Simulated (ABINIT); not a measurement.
# Te2Pd (Merenskyite) (P-3m1) in ABINIT: notebook

The runs below take Te2Pd (Merenskyite) through band structure, with BP86, AM05.

Program: ABINIT 10.8.3 (patched build). These are calculated values, not measurements. Logs are shortened: lines on timing, memory, paths and dates and some standing lists are left out, and cuts for length are marked. The log counts tension as positive stress, the text compression.

**1. Starting point**

The structure is trigonal, space group P-3m1 (No. 164). Conventional cell: a = 4.037 Å, b = 4.037 Å, c = 5.126 Å, α = 90.00°, β = 90.00°, γ = 120.00°. Around Te (site symmetry 3m) lie 3 Pd at 2.66 Å. Pd (site symmetry -3m) has 6 Te at 2.66 Å as nearest neighbours.

**2. Band structure, BP86**

File run.abi:

```
# Datasets: ground state, then fixed potential
ndtset 2

# Pseudopotentials
pp_dirpath "./"
pseudos "Te.GGA_PBE-JTH.xml, Pd.GGA_PBE-JTH.xml"

# Structure
acell 7.6278795021 7.6278795021 9.6871140601
rprim
     1.0000000000     0.0000000000     0.0000000000
    -0.5000000000     0.8660254038     0.0000000000
     0.0000000000     0.0000000000     1.0000000000
ntypat 2
znucl 52 46
natom 3
typat 1 1 2
xred
     0.6666666667     0.3333333333     0.7500000000
     0.3333333333     0.6666666667     0.2500000000
     0.0000000000     0.0000000000     0.0000000000

# Plane-wave basis
ecut 23.0
pawecutdg 45.0

# Exchange and correlation
ixc -106132

# Bands and occupations
occopt 3
tsmear 0.00183747

# SCF cycle
nstep 100

# Output
iomode 3
prtwf 0
prteig 0
prtebands 0
enunit 1
prtden1 1

# Dataset 1
kptopt1 1
ngkpt1 8 8 5
nshiftk1 1
shiftk1 0.0 0.0 0.0
nband1 19
tolvrs1 1.0e-9

# Dataset 2: bands along G-M-K-G-A-L-H-A
iscf2 -2
getden2 1
nband2 23
nbdbuf2 2
tolwfr2 1.0e-12
kptopt2 -7
ndivsm2 6
prteig2 1
prtvol2 -3
kptbounds2
     0.0000000000     0.0000000000     0.0000000000
     0.5000000000     0.0000000000     0.0000000000
     0.3333333333     0.3333333333     0.0000000000
     0.0000000000     0.0000000000     0.0000000000
     0.0000000000     0.0000000000     0.5000000000
     0.5000000000     0.0000000000     0.5000000000
     0.3333333333     0.3333333333     0.5000000000
     0.0000000000     0.0000000000     0.5000000000
```

Potentials or basis: JTH PAW PBE v2.0.

On the command line:

```sh
$ abinit run.abi > log 2>&1
```

run.abo:

```text
.Version 10.8.3 of ABINIT
 DATASET    1 : space group P-3 m 1 (#164); Bravais hP (primitive hexag.)
================================================================================
 Values of the parameters that define the memory need for DATASET  1.
     intxc =       0    ionmov =       0      iscf =      17    lmnmax =      18
     lnmax =       6     mgfft =      45  mpssoang =       3    mqgrid =    3001
     natom =       3  nloc_mem =       2    nspden =       1   nspinor =       1
    nsppol =       1      nsym =      12    n1xccc =       1    ntypat =       2
    occopt =       3   xclevel =       2
       mpw =        2582          nfft =       58320          nkpt =          40
 PAW method is used; the additional fine FFT grid is defined by:
   mgfftf=        60    nfftf =    138240
================================================================================
================================================================================

 DATASET    2 : space group P-3 m 1 (#164); Bravais hP (primitive hexag.)
================================================================================
 Values of the parameters that define the memory need for DATASET  2.
     intxc =       0    ionmov =       0      iscf =      -2    lmnmax =      18
     lnmax =       6     mgfft =      45  mpssoang =       3    mqgrid =    3001
     natom =       3  nloc_mem =       2    nspden =       1   nspinor =       1
    nsppol =       1      nsym =      12    n1xccc =       1    ntypat =       2
    occopt =       3   xclevel =       2
       mpw =        2605          nfft =       58320          nkpt =          64
 PAW method is used; the additional fine FFT grid is defined by:
   mgfftf=        60    nfftf =    138240
================================================================================
================================================================================

--------------------------------------------------------------------------------
------------- Echo of variables that govern the present computation ------------
--------------------------------------------------------------------------------
 -outvars: echo values of preprocessed input variables --------
            acell      7.6278795021E+00  7.6278795021E+00  9.6871140601E+00 Bohr
              amu      1.27600000E+02  1.06420000E+02
             ecut      2.30000000E+01 Hartree
           enunit           1
           getden1          0
           getden2          1
             iscf1         17
             iscf2         -2
              ixc     -106132
           jdtset        1    2
           kptopt1          1
           kptopt2         -7
         kptrlatt        8    0    0      0    8    0      0    0    5
          kptrlen1     4.84355703E+01
          kptrlen2     3.00000000E+01
            natom           3
            nband1         19
            nband2         23
           nbdbuf1          0
           nbdbuf2          2
           ndtset           2
           ndivsm1          0
           ndivsm2          6
            ngfft          36      36      45
          ngfftdg          48      48      60
             nkpt1         40
             nkpt2         64
            nstep         100
             nsym          12
           ntypat           2
           occopt           3
        pawecutdg      4.50000000E+01 Hartree
         pawxcdev           0
        prtebands           0
           prteig1          0
           prteig2          1
           prtvol1          0
           prtvol2         -3
            prtwf           0
            rprim      1.0000000000E+00  0.0000000000E+00  0.0000000000E+00
                      -5.0000000000E-01  8.6602540380E-01  0.0000000000E+00
                       0.0000000000E+00  0.0000000000E+00  1.0000000000E+00
           shiftk1     0.00000000E+00  0.00000000E+00  0.00000000E+00
[... 276 lines left out ...]
 -3.5448E-01 -3.2666E-01 -3.2666E-01 -2.5994E-01 -2.5994E-01 -2.1332E-01
 -1.3408E-01 -1.3408E-01 -9.5289E-02 -9.5289E-02 -6.2299E-02 -1.1107E-02
  6.8386E-02  1.1459E-01  1.1459E-01  2.4709E-01  2.5001E-01
 Non-SCF case, kpt    2 (  0.05000  0.00000  0.00000), residuals and eigenvalues=
  9.29E-13  8.53E-13  8.25E-13  7.47E-13  5.65E-13  7.29E-13  8.53E-13  9.32E-13
  7.64E-13  6.05E-13  7.56E-13  5.55E-13  8.25E-13  8.45E-13  6.91E-13  7.53E-13
[... 487 lines left out ...]
  8.43E-13  6.37E-13  9.32E-13  9.56E-13  9.18E-13  7.52E-13  9.96E-13  8.86E-13
  7.26E-13  5.64E-13  4.12E-13  9.78E-13  9.55E-13  2.76E-12  7.78E-08
 -3.2646E+00 -2.0066E+00 -2.0066E+00 -2.0014E+00 -5.9956E-01 -5.7011E-01
 -3.2501E-01 -3.2335E-01 -2.8107E-01 -2.6189E-01 -2.6167E-01 -1.9403E-01
 -1.7636E-01 -1.5730E-01 -1.4175E-01 -6.4684E-02 -6.0890E-02  5.2917E-02
  7.4938E-02  8.4313E-02  1.0978E-01  1.4556E-01  1.6534E-01
 Non-SCF case, kpt   64 (  0.00000  0.00000  0.50000), residuals and eigenvalues=
  8.22E-13  6.22E-13  6.08E-13  5.24E-13  7.20E-13  7.37E-13  6.70E-13  6.65E-13
  6.13E-13  8.16E-13  4.85E-13  5.84E-13  8.73E-13  8.12E-13  7.76E-13  6.99E-13
  1.92E-13  5.24E-13  9.62E-13  4.28E-13  9.80E-13  3.88E-10  1.79E-05
 -3.2646E+00 -2.0066E+00 -2.0066E+00 -2.0014E+00 -6.0037E-01 -5.7047E-01
 -3.2378E-01 -3.2378E-01 -2.8124E-01 -2.6117E-01 -2.6117E-01 -1.9629E-01
 -1.5879E-01 -1.5730E-01 -1.5730E-01 -5.7466E-02 -5.7466E-02  4.8554E-02
  7.8720E-02  7.8720E-02  1.0503E-01  1.6349E-01  1.6362E-01

--- !ResultsGS
iteration_state: {dtset: 2, }
comment   : Summary of ground state results
lattice_vectors:
- [  7.6278795,   0.0000000,   0.0000000, ]
- [ -3.8139398,   6.6059374,   0.0000000, ]
- [  0.0000000,   0.0000000,   9.6871141, ]
lattice_lengths: [   7.62788,    7.62788,    9.68711, ]
lattice_angles: [ 90.000,  90.000, 120.000, ] # degrees, (23, 13, 12)
lattice_volume:   4.8812685E+02
convergence: {deltae:  0.000E+00, res2:  0.000E+00, residm:  9.994E-13, diffor:  0.000E+00, }
etotal    :  -1.45577688E+02
entropy   :   0.00000000E+00
fermie    :  -1.24738331E-01
cartesian_stress_tensor: null
pressure_GPa: null
xred      :
- [  6.6667E-01,   3.3333E-01,   7.5000E-01, Te]
- [  3.3333E-01,   6.6667E-01,   2.5000E-01, Te]
- [  0.0000E+00,   0.0000E+00,   0.0000E+00, Pd]
cartesian_forces: null
force_length_stats: {min: null, max: null, mean: null, }
...

 Integrated electronic density in atomic spheres:
 ------------------------------------------------
 Atom  Sphere_radius  Integrated_density
    1        2.31107          3.11091677
    2        2.31107          3.11091677
    3        2.51165         17.07132278

================================================================================

 ----iterations are completed or convergence reached----

 Mean square residual over all n,k,spin=   74.072E-14; max=  99.943E-14
 reduced coordinates (array xred) for    3 atoms
       0.666666666667      0.333333333333      0.750000000000
       0.333333333333      0.666666666667      0.250000000000
       0.000000000000      0.000000000000      0.000000000000

 cartesian coordinates (angstrom) at end:
    1      2.01824999864352     1.16523718002973     3.84464999740896
    2     -0.00000000000000     2.33047436005947     1.28154999913632
    3      0.00000000000000     0.00000000000000     0.00000000000000
 length scales=  7.627879502100  7.627879502100  9.687114060100 bohr
              =  4.036499997287  4.036499997287  5.126199996545 angstroms
 Eigenvalues (   eV  ) for nkpt=  64  k points:
 kpt#   1, nband= 23, wtk=  1.00000, kpt=  0.0000  0.0000  0.0000 (reduced coord)
 -88.83360  -54.60250  -54.60250  -54.46135  -17.17310  -13.80028   -9.64576   -8.88876
  -8.88876   -7.07341   -7.07341   -5.80475   -3.64844   -3.64844   -2.59295   -2.59295
  -1.69524   -0.30225    1.86088    3.11803    3.11803    6.72375    6.80319
 kpt#   2, nband= 23, wtk=  1.00000, kpt=  0.0500  0.0000  0.0000 (reduced coord)
 -88.83360  -54.60260  -54.60253  -54.46134  -17.14753  -13.81538   -9.61657   -8.87446
  -8.86856   -7.08955   -7.08350   -5.81969   -3.89661   -3.77853   -2.66885   -2.48374
  -1.68782   -0.09036    2.01166    3.00932    3.18595    6.30858    6.36295
 kpt#   3, nband= 23, wtk=  1.00000, kpt=  0.1000  0.0000  0.0000 (reduced coord)
 -88.83359  -54.60288  -54.60259  -54.46129  -17.07147  -13.85992   -9.52998   -8.83220
  -8.80924   -7.14053   -7.11174   -5.86950   -4.44413   -4.07247   -2.90757   -2.25145
  -1.68606    0.38882    2.28518    2.93819    3.37949    5.58699    5.81425
 kpt#   4, nband= 23, wtk=  1.00000, kpt=  0.1500  0.0000  0.0000 (reduced coord)
 -88.83358  -54.60331  -54.60270  -54.46123  -16.94692  -13.93185   -9.38910   -8.76408
  -8.71507   -7.23722   -7.15229   -5.97445   -5.02332   -4.42642   -3.26799   -1.99734
  -1.72637    0.83190    2.29400    3.44620    3.65608    4.92001    5.36563
 kpt#   5, nband= 23, wtk=  1.00000, kpt=  0.2000  0.0000  0.0000 (reduced coord)
[... 225 lines left out ...]
  -7.66124   -7.26846   -7.21709   -5.72717   -4.96966   -4.17982   -3.51489   -2.79122
  -2.07262    1.79170    1.82147    3.20093    3.50131    3.53031    4.94596
 kpt#  62, nband= 23, wtk=  1.00000, kpt=  0.0556  0.0556  0.5000 (reduced coord)
 -88.83359  -54.60285  -54.60259  -54.46132  -16.24934  -15.48535   -8.93345   -8.76547
  -7.64105   -7.18284   -7.16161   -5.29285   -5.12374   -4.26735   -3.54925   -2.22610
  -1.88428    1.63712    1.89026    2.77517    3.24565    3.49583    4.65851
 kpt#  63, nband= 23, wtk=  1.00000, kpt=  0.0278  0.0278  0.5000 (reduced coord)
 -88.83360  -54.60259  -54.60252  -54.46136  -16.31488  -15.51360   -8.84410   -8.79886
  -7.64821   -7.12642   -7.12053   -5.27992   -4.79903   -4.28037   -3.85725   -1.76014
  -1.65691    1.43995    2.03916    2.29428    2.98713    3.96101    4.49905
 kpt#  64, nband= 23, wtk=  1.00000, kpt=  0.0000  0.0000  0.5000 (reduced coord)
 -88.83360  -54.60250  -54.60250  -54.46138  -16.33702  -15.52324   -8.81056   -8.81056
  -7.65296   -7.10667   -7.10667   -5.34141   -4.32093   -4.28025   -4.28025   -1.56372
  -1.56372    1.32123    2.14207    2.14207    2.85813    4.44872    4.45240

== END DATASET(S) ==============================================================
================================================================================

 -outvars: echo values of variables after computation  --------
            acell      7.6278795021E+00  7.6278795021E+00  9.6871140601E+00 Bohr
           etotal1    -1.4557768800E+02
            fcart1    -0.0000000000E+00 -0.0000000000E+00 -2.1971537412E-02
                      -0.0000000000E+00 -0.0000000000E+00  2.1971537412E-02
                      -0.0000000000E+00 -0.0000000000E+00 -1.1564823173E-18
            rprim      1.0000000000E+00  0.0000000000E+00  0.0000000000E+00
                      -5.0000000000E-01  8.6602540380E-01  0.0000000000E+00
                       0.0000000000E+00  0.0000000000E+00  1.0000000000E+00
           strten1    -3.1630712386E-04 -3.1630712505E-04 -2.5965143167E-04
                       0.0000000000E+00  0.0000000000E+00  0.0000000000E+00
           xangst      2.0182499986E+00  1.1652371800E+00  3.8446499974E+00
                      -5.4469403253E-16  2.3304743601E+00  1.2815499991E+00
                       0.0000000000E+00  0.0000000000E+00  0.0000000000E+00
             xred      6.6666666667E-01  3.3333333333E-01  7.5000000000E-01
                       3.3333333333E-01  6.6666666667E-01  2.5000000000E-01
                       0.0000000000E+00  0.0000000000E+00  0.0000000000E+00
 Calculation completed.
```

It took 3.7 min on 1 thread of Arm Neoverse V2, shared host; peak memory 0.18 GiB.

Results:

```yaml
Free_energy: -3961.3707 eV
Pressure: 8.8 GPa
Largest_force: 1.130 eV/Å
Band_gap_on_the_k_mesh: none (metal or under the smearing width)
Valence_electrons_inside_the_program's_atomic_spheres: Te 3.11; Pd 17.07
```

Forces on the atoms (eV/Å):
```
Te   0.000  0.000 -1.130
Te   0.000  0.000  1.130
Pd   0.000  0.000  0.000
```

Stress tensor (GPa, compression positive):
```
9.31 0.00 0.00
0.00 9.31 0.00
0.00 0.00 7.64
```

Levels at the corners of the path, in eV from the Fermi level:
| point | band 11 | band 12 | band 13 | band 14 | band 15 | band 16 | band 17 | band 18 | band 19 | band 20 |
| --- | --- | --- | --- | --- | --- | --- | --- | --- | --- | --- |
| Γ | -3.68 | -2.41 | -0.25 | -0.25 | 0.80 | 0.80 | 1.70 | 3.09 | 5.26 | 6.51 |
| M | -3.48 | -3.38 | -3.26 | -2.99 | -2.52 | 0.12 | 2.32 | 3.81 | 6.01 | 6.44 |
| K | -4.16 | -3.56 | -1.89 | -1.89 | -1.62 | -0.38 | -0.38 | 4.00 | 6.82 | 7.87 |
| Γ | -3.68 | -2.41 | -0.25 | -0.25 | 0.80 | 0.80 | 1.70 | 3.09 | 5.26 | 6.51 |
| A | -3.71 | -1.95 | -0.93 | -0.89 | -0.89 | 1.83 | 1.83 | 4.72 | 5.54 | 5.54 |
| L | -3.50 | -3.39 | -3.05 | -2.31 | -0.39 | 0.37 | 1.22 | 4.90 | 5.23 | 7.21 |
| H | -3.91 | -3.71 | -3.43 | -2.73 | -2.73 | 2.38 | 2.38 | 7.29 | 7.47 | 7.47 |
| A | -3.71 | -1.95 | -0.93 | -0.89 | -0.89 | 1.83 | 1.83 | 4.72 | 5.54 | 5.54 |

Caveat: the PAW data sets were made with another functional, which shifts forces and pressure a little; spin-orbit coupling is left out, which moves the levels of the heavy elements; the cell's inner coordinates are idealised or old, which leaves forces on the atoms.

**3. Band structure, AM05**

run.abi, as its differences from that of step 2:

```diff
@@ -8,7 +8,7 @@
 # Structure
-acell 7.6278795021 7.6278795021 9.6871140601
+acell 3*1.0 Angstrom
 rprim
-     1.0000000000     0.0000000000     0.0000000000
-    -0.5000000000     0.8660254038     0.0000000000
-     0.0000000000     0.0000000000     1.0000000000
+     4.0365000000     0.0000000000     0.0000000000
+    -2.0182500000     3.4957115424     0.0000000000
+     0.0000000000     0.0000000000     5.1262000000
 ntypat 2
@@ -17,5 +17,5 @@
 typat 1 1 2
-xred
-     0.6666666667     0.3333333333     0.7500000000
-     0.3333333333     0.6666666667     0.2500000000
+xcart
+     3.8139397514     2.2019791417     7.2653355450
+    -0.0000000004     4.4039582841     2.4217785150
      0.0000000000     0.0000000000     0.0000000000
@@ -27,3 +27,3 @@
 # Exchange and correlation
-ixc -106132
+ixc -120135
 
@@ -31,3 +31,3 @@
 occopt 3
-tsmear 0.00183747
+tsmear 0.05 eV
 
@@ -41,3 +41,2 @@
 prtebands 0
-enunit 1
 prtden1 1
@@ -59,5 +58,4 @@
 kptopt2 -7
-ndivsm2 6
+ndivsm2 5
 prteig2 1
-prtvol2 -3
 kptbounds2
```

Potentials or basis: JTH PAW PBE v2.0.

On the command line:

```sh
$ abinit run.abi > log 2>&1
```

It took 3.8 min on 1 thread of Arm Neoverse V2, shared host; peak memory 0.18 GiB.

The run converged. Its results:

| Quantity | Value |
| --- | --- |
| Free energy | -3957.6611 eV |
| Pressure | 3.2 GPa |
| Largest force | 0.752 eV/Å |
| Band gap on the k mesh | none (metal or under the smearing width) |
| Valence electrons inside the program's atomic spheres | Te 3.09; Pd 17.06 |

Forces on the atoms (eV/Å):
```
Te   0.000  0.000 -0.752
Te   0.000  0.000  0.752
Pd   0.000  0.000  0.000
```

Stress tensor (GPa, compression positive):
```
3.60 0.00 0.00
0.00 3.60 0.00
0.00 0.00 2.52
```

Levels at the corners of the path, in eV from the Fermi level:
| point | band 12 | band 13 | band 14 | band 15 | band 16 | band 17 | band 18 | band 19 |
| --- | --- | --- | --- | --- | --- | --- | --- | --- |
| Γ | -2.39 | -0.24 | -0.24 | 0.82 | 0.82 | 1.72 | 2.95 | 5.20 |
| M | -3.36 | -3.28 | -3.02 | -2.52 | 0.12 | 2.36 | 3.71 | 5.89 |
| K | -3.55 | -1.89 | -1.89 | -1.63 | -0.38 | -0.38 | 3.94 | 6.75 |
| Γ | -2.39 | -0.24 | -0.24 | 0.82 | 0.82 | 1.72 | 2.95 | 5.20 |
| A | -1.94 | -0.92 | -0.86 | -0.86 | 1.86 | 1.86 | 4.59 | 5.45 |
| L | -3.37 | -3.04 | -2.34 | -0.40 | 0.38 | 1.24 | 4.79 | 5.19 |
| H | -3.75 | -3.41 | -2.71 | -2.71 | 2.41 | 2.41 | 7.31 | 7.37 |
| A | -1.94 | -0.92 | -0.86 | -0.86 | 1.86 | 1.86 | 4.59 | 5.45 |

Caveat: the PAW data sets were made with another functional, which shifts forces and pressure a little; spin-orbit coupling is left out, which moves the levels of the heavy elements; the cell's inner coordinates are idealised or old, which leaves forces on the atoms.
